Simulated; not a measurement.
# CuPd (R-3m): notebook

One crystal, CuPd, is run at these levels: PBEsol; tasks: relaxation of cell and atoms.

Program: an electronic-structure code. These are calculated values, not measurements. Logs are shortened: lines on timing, memory, paths and dates and some standing lists are left out, and cuts for length are marked.

## 1. Starting point

The structure is trigonal, space group R-3m (No. 166). Conventional cell: a = 2.709 Å, b = 2.709 Å, c = 12.657 Å, α = 90.00°, β = 90.00°, γ = 120.00°. Pd (site symmetry -3m) is surrounded by 6 Cu at 2.63 Å and 6 Pd at 2.71 Å. Cu (site symmetry -3m) has 6 Pd at 2.63 Å and 6 Cu at 2.71 Å as nearest neighbours.

The cell comes from a database or a generator and needn't be the stable form of this composition.

## 2. Relaxation of cell and atoms, PBEsol, target pressure 20 GPa, at which the enthalpy is minimised

input.yaml reads:

```yaml
crystal:
  lattice:
    - [1.3545766024, 0.782065166, 4.2189548006]
    - [-1.3545766024, 0.782065166, 4.2189548006]
    - [0.0, -1.5641303321, 4.2189548006]
  atoms:
    - { symbol: Pd, position: [0.5, 0.5, 0.5] }
    - { symbol: Cu, position: [0.0, 0.0, 0.0] }
kpoints:
  mp_grid: { grid: [11, 11, 11] }
scf:
  occupations: { method: fermi_dirac, width: 0.05 }
hamiltonian:
  xc: pbesol
  pseudopotentials: { kind: all_electron, lapw: { basis_error: 0.001 } }
output:
  forces: true
  stress: true
relax:
  f_tol: 0.01
  max_steps: 60
  cell: { p_target: 20 }
```

Potentials or basis: all-electron LAPW, scalar-relativistic.

Command:

```console
$ dft run input.yaml --threads 1 --pin off --max-ram 3072MiB --backend cpu --events-out ev --progress --plain --runs-dir out
```

Standard output:

```text
Warning: RAYON_NUM_THREADS=1 ignored (pool sized by the plan → 1); use --threads N
The last accepted step is kept in <dir> (removed where the run ends without a failure and the disk answers)
LAPW: plane waves up to 8.975 Å⁻¹, error target 1.0e-3 eV per atom; small_component_spin mean_spin; Cu in spheres of 1.256 Å, 19 of its electrons in bands, Dirac shells []; Pd in spheres of 1.291 Å, 28 of its electrons in bands, Dirac shells [] (how accurate: hamiltonian.pseudopotentials.lapw.basis_error, Limitations)
Engine: dft, x86_64-unknown-linux-gnu
Pseudopotentials: kind: all_electron
Pseudopotential: Pd, LAPW, valence charge 28, lapw/all_electron/scalar/gaussian/Pd, Koelling and Harmon's equation, gaussian nucleus
Pseudopotential: Cu, LAPW, valence charge 19, lapw/all_electron/scalar/gaussian/Cu, Koelling and Harmon's equation, gaussian nucleus
Functional definition: PBEsol
  exchange = pbesol_x
  correlation = pbesol_c
Crystal: 2 atoms, lattice volume = 26.817 Å³
Basis set: ecut = 306.8779949691856 eV, 337 PW (Γ), FFT grids on a1−a3, a2−a3, a3, exchange–correlation at level 2
Bands: 29, of which v1, the nominal top of the filled ones, is band 24 counted from 1 (23 counted from 0)
Symmetry: 12 space group operations
Space group: R-3m (ITA 166), of the structure as read, at distance tolerance 3.0e-5 Å
k-points: 146 of 1331
Non-local potential: Pd, projectors of the file, none
Non-local potential: Cu, projectors of the file, none
Initial density: superposition of atomic densities (chi_scale 0.1, normalization cell, long waves kept (reshape's long-wave potential 0.00 eV rms))
Initial wavefunctions: plane waves of lowest kinetic energy (no species holds an atomic orbital)
Functional: x = pbesol(κ = 0.804, μ = 0.12345679012345678), c = pbesol(β = 0.046)
iter 1 solved again at ethr=5.31e-3 eV; its pass at ethr=1.00e-1 eV (dr2=2.50e0 eV) is discarded
SCF iter   1: F=—  HF=-182240.788521 eV  |F-HF|=—  |Δ(HF+E_count)|=         —  Δρ=8.02e-2  dr2=2.50e0  ethr=5.31e-3  ⟨swp⟩=2.0  Hψ=27747  notcnv=0
preconditioner: auto → Kerker (q_TF=auto, 2.996 Å⁻¹)  [metal: Δε(μ)=0.007 eV  Ē_g=11.196 eV  σ=0.050 eV  W_gap=0.04  n_scr=16 (ndim 8)  ℏωp=32.9 eV  f_vac=0.000  D(μ)=1.63/eV (n_scr^D=16)]
iter 2 solved again at ethr=2.97e-4 eV; its pass at ethr=5.31e-3 eV (dr2=1.39e-1 eV) is discarded
SCF iter   2: F=—  HF=-182239.548691 eV  |F-HF|=—  |Δ(HF+E_count)|=    1.24e0  Δρ=1.90e-2  dr2=1.40e-1  ethr=2.97e-4  ⟨swp⟩=2.0  Hψ=21205  notcnv=0
SCF iter   3: F=—  HF=-182238.603678 eV  |F-HF|=—  |Δ(HF+E_count)|=   9.45e-1  Δρ=1.75e-2  dr2=9.59e-2  ethr=2.97e-4  ⟨swp⟩=2.5  Hψ=12864  notcnv=0
SCF iter   4: F=—  HF=-182238.639321 eV  |F-HF|=—  |Δ(HF+E_count)|=         —  Δρ=1.63e-2  dr2=1.85e-1  ethr=2.04e-4  ⟨swp⟩=2.0  Hψ=11934  notcnv=0
the basis was enlarged: its passes take 137.4 KiB over the memory plan, 1 of 1 planned eigensolver slots
SCF iter   5: F=—  HF=-182238.565173 eV  |F-HF|=—  |Δ(HF+E_count)|=   7.41e-2  Δρ=5.30e-3  dr2=1.39e-2  ethr=2.04e-4  ⟨swp⟩=2.0  Hψ=11901  notcnv=0
SCF iter   6: F=—  HF=-182238.567047 eV  |F-HF|=—  |Δ(HF+E_count)|=   1.87e-3  Δρ=3.04e-3  dr2=7.57e-3  ethr=2.95e-5  ⟨swp⟩=2.0  Hψ=12011  notcnv=0
SCF iter   7: F=—  HF=-182238.564052 eV  |F-HF|=—  |Δ(HF+E_count)|=   2.99e-3  Δρ=5.70e-4  dr2=4.75e-5  ethr=1.61e-5  ⟨swp⟩=2.0  Hψ=11986  notcnv=0
SCF iter   8: F=—  HF=-182238.564002 eV  |F-HF|=—  |Δ(HF+E_count)|=   4.91e-5  Δρ=2.70e-4  dr2=6.09e-5  ethr=1.01e-7  ⟨swp⟩=2.0  Hψ=11985  notcnv=0
SCF iter   9: F=—  HF=-182238.563989 eV  |F-HF|=—  |Δ(HF+E_count)|=   1.31e-5  Δρ=7.72e-5  dr2=4.86e-6  ethr=1.01e-7  ⟨swp⟩=2.0  Hψ=11985  notcnv=0
SCF iter  10: F=—  HF=-182238.563988 eV  |F-HF|=—  |Δ(HF+E_count)|=   1.25e-6  Δρ=2.24e-5  dr2=3.00e-7  ethr=1.03e-8  ⟨swp⟩=2.0  Hψ=11985  notcnv=0
SCF iter  11: F=-182238.563988 eV  HF=-182238.563988 eV  |F-HF|=1.82e-8  |Δ(HF+E_count)|=   6.69e-8  Δρ=1.03e-5  dr2=2.11e-8  ethr=6.38e-10  ⟨swp⟩=2.0  Hψ=11985  notcnv=0
SCF 1 converged in 11 iterations: F = -182238.563988 eV  dr2 = 2.11e-8
relax step   1: F+E_penalty+E_count = -182238.56398798 eV  Δ(F+E_penalty+E_count) = +0.000e0 eV  max|allowed force component| = 8.217e-33 eV/Å  Δτ_max = 0.0000 Å  P = -4.030 GPa  Ω = 26.817 Å³  (11 SCF iters, accepted)
Crystal: 2 atoms, lattice volume = 23.453 Å³
Basis set: ecut = 335.55595761620924 eV, 337 PW (Γ), FFT grids on a1−a3, a2−a3, a3, exchange–correlation at level 2
Initial density: handed on by an earlier stage of this run
Initial wavefunctions: those handed on with the density
iter 1 solved again at ethr=5.10e-6 eV; its pass at ethr=1.00e-1 eV (dr2=2.40e-3 eV) is discarded
SCF iter   1: F=—  HF=-182238.367829 eV  |F-HF|=—  |Δ(HF+E_count)|=         —  Δρ=2.22e-3  dr2=2.38e-3  ethr=5.10e-6  ⟨swp⟩=4.2  Hψ=25050  notcnv=0
preconditioner: auto → Kerker (q_TF=auto, 3.063 Å⁻¹)  [metal: Δε(μ)=0.061 eV  Ē_g=13.243 eV  σ=0.050 eV  W_gap=0.29  n_scr=14 (ndim 8)  ℏωp=35.1 eV  f_vac=0.000  D(μ)=0.51/eV (n_scr^D=2)]
SCF iter   2: F=—  HF=-182238.365895 eV  |F-HF|=—  |Δ(HF+E_count)|=   1.93e-3  Δρ=5.04e-3  dr2=1.69e-2  ethr=5.06e-6  ⟨swp⟩=2.0  Hψ=11949  notcnv=0
[... 22 lines left out ...]
SCF 3 converged in 7 iterations: F = -182238.465706 eV  dr2 = 4.27e-8
relax step   3: F+E_penalty+E_count = -182238.46570641 eV  Δ(F+E_penalty+E_count) = -1.048e-1 eV  max|allowed force component| = 8.415e-30 eV/Å  Δτ_max = 0.0000 Å  P = +18.375 GPa  Ω = 24.184 Å³  (7 SCF iters, accepted)
Crystal: 2 atoms, lattice volume = 24.053 Å³
Basis set: ecut = 329.95742077132655 eV, 337 PW (Γ), FFT grids on a1−a3, a2−a3, a3, exchange–correlation at level 2
iter 1 solved again at ethr=1.16e-8 eV; its pass at ethr=1.00e-1 eV (dr2=5.46e-6 eV) is discarded
SCF iter   1: F=—  HF=-182238.450053 eV  |F-HF|=—  |Δ(HF+E_count)|=         —  Δρ=9.22e-5  dr2=3.06e-6  ethr=1.16e-8  ⟨swp⟩=5.0  Hψ=24575  notcnv=0
preconditioner: auto → Kerker (q_TF=auto, 3.051 Å⁻¹)  [metal: Δε(μ)=0.055 eV  Ē_g=12.954 eV  σ=0.050 eV  W_gap=0.27  n_scr=14 (ndim 8)  ℏωp=34.7 eV  f_vac=0.000  D(μ)=0.53/eV (n_scr^D=2)]
SCF iter   2: F=—  HF=-182238.450049 eV  |F-HF|=—  |Δ(HF+E_count)|=   3.97e-6  Δρ=2.15e-4  dr2=3.09e-5  ethr=6.51e-9  ⟨swp⟩=2.4  Hψ=12038  notcnv=0
SCF iter   3: F=—  HF=-182238.450041 eV  |F-HF|=—  |Δ(HF+E_count)|=   7.58e-6  Δρ=9.37e-5  dr2=6.31e-6  ethr=6.51e-9  ⟨swp⟩=2.0  Hψ=11947  notcnv=0
SCF iter   4: F=—  HF=-182238.450043 eV  |F-HF|=—  |Δ(HF+E_count)|=   1.73e-6  Δρ=1.27e-4  dr2=1.25e-5  ethr=6.51e-9  ⟨swp⟩=2.0  Hψ=11947  notcnv=0  recentre
SCF iter   5: F=—  HF=-182238.450039 eV  |F-HF|=—  |Δ(HF+E_count)|=   3.89e-6  Δρ=2.49e-5  dr2=3.13e-7  ethr=6.51e-9  ⟨swp⟩=2.0  Hψ=11947  notcnv=0
iter 6 solved again at ethr=6.31e-12 eV; its pass at ethr=6.65e-10 eV (dr2=2.97e-9 eV) is discarded
SCF iter   6: F=-182238.450039 eV  HF=-182238.450039 eV  |F-HF|=7.60e-9  |Δ(HF+E_count)|=   1.92e-7  Δρ=4.61e-6  dr2=2.97e-9  ethr=6.31e-12  ⟨swp⟩=2.0  Hψ=20551  notcnv=0
SCF 4 converged in 6 iterations: F = -182238.450039 eV  dr2 = 2.97e-9
relax step   4: F+E_penalty+E_count = -182238.45003904 eV  Δ(F+E_penalty+E_count) = +1.567e-2 eV  max|allowed force component| = 2.104e-30 eV/Å  Δτ_max = 0.0000 Å  P = +19.900 GPa  Ω = 24.053 Å³  (6 SCF iters, accepted)
Crystal: 2 atoms, lattice volume = 24.044 Å³
Basis set: ecut = 330.03376968616817 eV, 337 PW (Γ), FFT grids on a1−a3, a2−a3, a3, exchange–correlation at level 2
iter 1 solved again at ethr=4.13e-10 eV; its pass at ethr=1.00e-1 eV (dr2=1.94e-7 eV) is discarded
SCF iter   1: F=—  HF=-182238.449001 eV  |F-HF|=—  |Δ(HF+E_count)|=         —  Δρ=1.88e-5  dr2=2.42e-7  ethr=4.13e-10  ⟨swp⟩=5.0  Hψ=24851  notcnv=0
preconditioner: auto → Kerker (q_TF=auto, 3.051 Å⁻¹)  [metal: Δε(μ)=0.056 eV  Ē_g=12.956 eV  σ=0.050 eV  W_gap=0.27  n_scr=14 (ndim 8)  ℏωp=34.7 eV  f_vac=0.000  D(μ)=0.53/eV (n_scr^D=2)]
SCF iter   2: F=—  HF=-182238.449001 eV  |F-HF|=—  |Δ(HF+E_count)|=   1.75e-8  Δρ=1.29e-5  dr2=1.10e-7  ethr=4.13e-10  ⟨swp⟩=2.0  Hψ=11946  notcnv=0
SCF iter   3: F=—  HF=-182238.449001 eV  |F-HF|=—  |Δ(HF+E_count)|=   2.46e-8  Δρ=1.65e-5  dr2=2.17e-7  ethr=2.33e-10  ⟨swp⟩=2.0  Hψ=11946  notcnv=0
SCF iter   4: F=-182238.449001 eV  HF=-182238.449001 eV  |F-HF|=4.93e-8  |Δ(HF+E_count)|=   3.09e-8  Δρ=8.05e-6  dr2=4.37e-8  ethr=2.33e-10  ⟨swp⟩=2.0  Hψ=11946  notcnv=0
SCF 5 converged in 4 iterations: F = -182238.449001 eV  dr2 = 4.37e-8
relax step   5: F+E_penalty+E_count = -182238.44900134 eV  Δ(F+E_penalty+E_count) = +1.038e-3 eV  max|allowed force component| = 1.183e-30 eV/Å  Δτ_max = 0.0000 Å  P = +19.999 GPa  Ω = 24.044 Å³  (4 SCF iters, accepted)
iter 1 solved again at ethr=9.81e-11 eV; its pass at ethr=1.00e-1 eV (dr2=4.61e-8 eV) is discarded
SCF iter   1: F=—  HF=-182238.449001 eV  |F-HF|=—  |Δ(HF+E_count)|=         —  Δρ=8.04e-6  dr2=4.24e-8  ethr=9.81e-11  ⟨swp⟩=4.7  Hψ=27183  notcnv=0  reapply=37
SCF iter   2: F=-182238.449001 eV  HF=-182238.449001 eV  |F-HF|=6.00e-8  |Δ(HF+E_count)|=   1.69e-8  Δρ=8.41e-6  dr2=5.87e-8  ethr=9.01e-11  ⟨swp⟩=2.0  Hψ=11946  notcnv=0
SCF 6 converged in 2 iterations: F = -182238.449001 eV  dr2 = 5.87e-8
relax step   6: F+E_penalty+E_count = -182238.44900107 eV  Δ(F+E_penalty+E_count) = +2.741e-7 eV  max|allowed force component| = 1.709e-30 eV/Å  Δτ_max = 0.0000 Å  P = +19.999 GPa  Ω = 24.044 Å³  stress off target by 3.01e-2 GPa  SCF on the basis re-selected at this cell (its energy is not comparable with the rows above)  (2 SCF iters)
basis re-selected at this cell: Δ(F+E_penalty+E_count) = +2.741e-7 eV, ΔP = +0.000 GPa vs the last step (what re-selecting the basis moved, after the strain that the cell walked since its last selection, with what the two solves' SCF thresholds leave and, on support functions, any second-order correction that the steps lacked; it is no measure of the basis error at this ecutwfc). This SCF's stress stands 3.01e-2 GPa from its target on what of the cell is left free (relax.cell.stress_tol is 5.00e-2 GPa) and its largest allowed force component is 1.71e-30 eV/Å (relax.f_tol is 1.00e-2 eV/Å): within both
SCF converged after 2 iterations
Free energy (F): -182238.449001 eV
Harris-Foulkes:  -182238.449001 eV  (|F-HF|=6.00e-8)
Internal energy: -182238.444177 eV  (E = F + TS)
E sigma→0 (E₀):  -182238.446589 eV
Entropy (-TS):   -0.004824 eV (-2.412 meV/atom)
Fermi energy:    21.679473 eV
--- Per-component energies (eV) ---
  E_band       = -3400.594553
  E_kinetic    = 188991.400577
  E_xc         = -5661.404990
  E_electrostatic = -365568.439764  (all electrons and nuclei)
  E_smearing   = -0.004824  (= −TS)
  E_closure    = 0.000000  (closes the sum)
  E_atoms      = -182229.607671  (free atoms, spherical and without spin; not in F)
  Σ components = -182238.449001   (vs F -182238.449001, Δ=0.00e0)
  Basis errors (estimates in eV, not in F): energy 2.8e-4 per atom: plane waves 2.5e-4 (1.3e-4 summed), levels above the bands 2.1e-103, relativity 2.1e-8, radial functions 3.0e-5, core shells 1.1e-6; eigenvalues (radial functions only) 2.0e-6; not estimated: angular momenta, meshes, grids; target (lapw.basis_error) 1.0e-3; muffin-tin radii Cu 1.211 Å, Pd 1.245 Å
--- Forces (eV/Å), atoms counted from 1 ---
  atom   1  Pd     0.00000000     0.00000000    -0.00000000
  atom   2  Cu     0.00000000     0.00000000     0.00000000
  max |Σ_I F_I| component: 7.89e-31 eV/Å
--- Stress (GPa, compression-positive) ---
       20.013382       0.000000      -0.000000
        0.000000      20.013382       0.000000
       -0.000000       0.000000      19.969929
  P = ⅓ Tr σ = 19.9989 GPa (199.989 kbar)
--- Relaxed structure (5 steps of the walk, 5 accepted, 1 SCFs on fresh bases) ---
  F+E_penalty+E_count = -182238.44900107 eV   max|allowed force component| = 1.709e-30 eV/Å   (the final SCF, on the basis selected at the relaxed cell)
  cell:  # Å, volume = 24.0444 Å³
    - [1.3023925101475589, 0.7519366663080803, 4.092034476944805]
    - [-1.3023925101475589, 0.7519366663080803, 4.092034476944805]
    - [-1.992915455624003e-34, -1.5038733326646563, 4.092034476935894]
  atoms:
    - { symbol: Pd, position: [0.5, 0.5, 0.49999999999999994] }
    - { symbol: Cu, position: [-3.1543314977666785e-34, 4.428574003382603e-34, 6.37922887162403e-35] }
```

Wall time 5.8 min (1 thread of Intel Xeon at 2.50GHz (Skylake/Cascade Lake), shared host); peak memory 0.66 GiB.

What came out:

| Item | Value |
| --- | --- |
| Free energy | -182238.4490 eV |
| Relaxed volume | 12.02 Å³/atom |
| Relaxed cell | a = 4.360 Å, b = 4.360 Å, c = 4.360 Å, α = 34.76°, β = 34.76°, γ = 34.76° |
| Space group after relaxing (to 0.05 Å) | R-3m (No. 166) |
| Energy change on relaxing (the enthalpy is what falls) | +57.5 meV/atom |
| Ionic steps | 6 |
| Pressure after relaxing | 20.0 GPa |

Step by step:
```csv
step,energy change (eV),largest force (eV/Å),volume (Å³)
1,0.0000,0.0000,26.82
2,0.2031,0.0000,23.45
3,0.0983,0.0000,24.18
4,0.1139,0.0000,24.05
5,0.1150,0.0000,24.04
6,0.1150,0.0000,24.04
```

Final structure:
```
Pd Cu
1.0
     1.30239    0.75194    4.09203
    -1.30239    0.75194    4.09203
     0.00000   -1.50387    4.09203
Pd Cu
1 1
Direct
  0.50000 0.50000 0.50000
  0.00000 0.00000 0.00000
```

## 3. Relaxation of cell and atoms, PBEsol, target pressure 30 GPa, at which the enthalpy is minimised

Edit input.yaml of step 2 so:

```diff
@@ -21,2 +21,2 @@
   max_steps: 60
-  cell: { p_target: 20 }
+  cell: { p_target: 30 }
```

Potentials or basis: all-electron LAPW, scalar-relativistic.

Command:

```console
$ dft run input.yaml --threads 1 --pin off --max-ram 3072MiB --backend cpu --events-out ev --progress --plain --runs-dir out
```

Standard output:

```text
Warning: RAYON_NUM_THREADS=1 ignored (pool sized by the plan → 1); use --threads N
[... 1 set-up line as earlier in the session ...]
LAPW: plane waves up to 8.975 Å⁻¹, error target 1.0e-3 eV per atom; small_component_spin mean_spin; Cu in spheres of 1.256 Å, 19 of its electrons in bands, Dirac shells []; Pd in spheres of 1.291 Å, 28 of its electrons in bands, Dirac shells [] (how accurate: hamiltonian.pseudopotentials.lapw.basis_error, Limitations)
[... 7 set-up lines as earlier in the session ...]
Crystal: 2 atoms, lattice volume = 26.817 Å³
Basis set: ecut = 306.8779949691856 eV, 337 PW (Γ), FFT grids on a1−a3, a2−a3, a3, exchange–correlation at level 2
Bands: 29, of which v1, the nominal top of the filled ones, is band 24 counted from 1 (23 counted from 0)
[... 2 set-up lines as earlier in the session ...]
k-points: 146 of 1331
[... 5 set-up lines as earlier in the session ...]
iter 1 solved again at ethr=5.31e-3 eV; its pass at ethr=1.00e-1 eV (dr2=2.50e0 eV) is discarded
[... 63 lines left out ...]
SCF converged after 2 iterations
Free energy (F): -182238.329363 eV
Harris-Foulkes:  -182238.329363 eV  (|F-HF|=7.97e-9)
Internal energy: -182238.324836 eV  (E = F + TS)
E sigma→0 (E₀):  -182238.327100 eV
Entropy (-TS):   -0.004526 eV (-2.263 meV/atom)
Fermi energy:    22.610181 eV
--- Per-component energies (eV) ---
  E_band       = -3362.234734
  E_kinetic    = 188995.387811
  E_xc         = -5662.222615
  E_electrostatic = -365571.490033  (all electrons and nuclei)
  E_smearing   = -0.004526  (= −TS)
  E_closure    = 0.000000  (closes the sum)
  E_atoms      = -182229.607671  (free atoms, spherical and without spin; not in F)
  Σ components = -182238.329363   (vs F -182238.329363, Δ=0.00e0)
  Basis errors (estimates in eV, not in F): energy 2.8e-4 per atom: plane waves 2.5e-4 (1.3e-4 summed), levels above the bands 8.6e-106, relativity 2.0e-8, radial functions 3.0e-5, core shells 1.6e-6; eigenvalues (radial functions only) 2.0e-6; not estimated: angular momenta, meshes, grids; target (lapw.basis_error) 1.0e-3; muffin-tin radii Cu 1.198 Å, Pd 1.232 Å
--- Forces (eV/Å), atoms counted from 1 ---
  atom   1  Pd    -0.00000000     0.00000000    -0.00000000
  atom   2  Cu     0.00000000    -0.00000000    -0.00000000
  max |Σ_I F_I| component: 2.31e-29 eV/Å
--- Stress (GPa, compression-positive) ---
       30.036028       0.000000       0.000000
        0.000000      30.036028       0.000000
        0.000000       0.000000      29.977150
  P = ⅓ Tr σ = 30.0164 GPa (300.164 kbar)
--- Relaxed structure (4 steps of the walk, 4 accepted, 1 SCFs on fresh bases) ---
  F+E_penalty+E_count = -182238.32936270 eV   max|allowed force component| = 5.259e-30 eV/Å   (the final SCF, on the basis selected at the relaxed cell)
  cell:  # Å, volume = 23.2732 Å³
    - [1.2882711118472179, 0.7437836731982179, 4.04809588495726]
    - [-1.2882711118472179, 0.7437836731982179, 4.04809588495726]
    - [4.153890110957942e-34, -1.4875673464444106, 4.048095884948446]
  atoms:
    - { symbol: Pd, position: [0.49999999999999994, 0.49999999999999994, 0.49999999999999994] }
    - { symbol: Cu, position: [4.668861073319506e-35, 4.668861073319506e-35, 2.1086333069225453e-34] }
```

It took 4.8 min on 1 thread of Intel Xeon at 2.50GHz (Skylake/Cascade Lake), shared host; peak memory 0.68 GiB.

Results:

```
Free energy                                            : -182238.3294 eV
Relaxed volume                                         : 11.64 Å³/atom
Relaxed cell                                           : a = 4.313 Å, b = 4.313 Å, c = 4.313 Å, α = 34.76°, β = 34.76°, γ = 34.76°
Space group after relaxing (to 0.05 Å)                 : R-3m (No. 166)
Energy change on relaxing (the enthalpy is what falls) : +117.3 meV/atom
Ionic steps                                            : 5
Pressure after relaxing                                : 30.0 GPa
```

The path:
```csv
step,energy change (eV),largest force (eV/Å),volume (Å³)
1,0.0000,0.0000,26.82
2,0.2245,0.0000,23.33
3,0.2369,0.0000,23.26
4,0.2346,0.0000,23.27
5,0.2346,0.0000,23.27
```

Final structure:
```
Pd Cu
1.0
     1.28827    0.74378    4.04810
    -1.28827    0.74378    4.04810
     0.00000   -1.48757    4.04810
Pd Cu
1 1
Direct
  0.50000 0.50000 0.50000
  0.00000 0.00000 0.00000
```
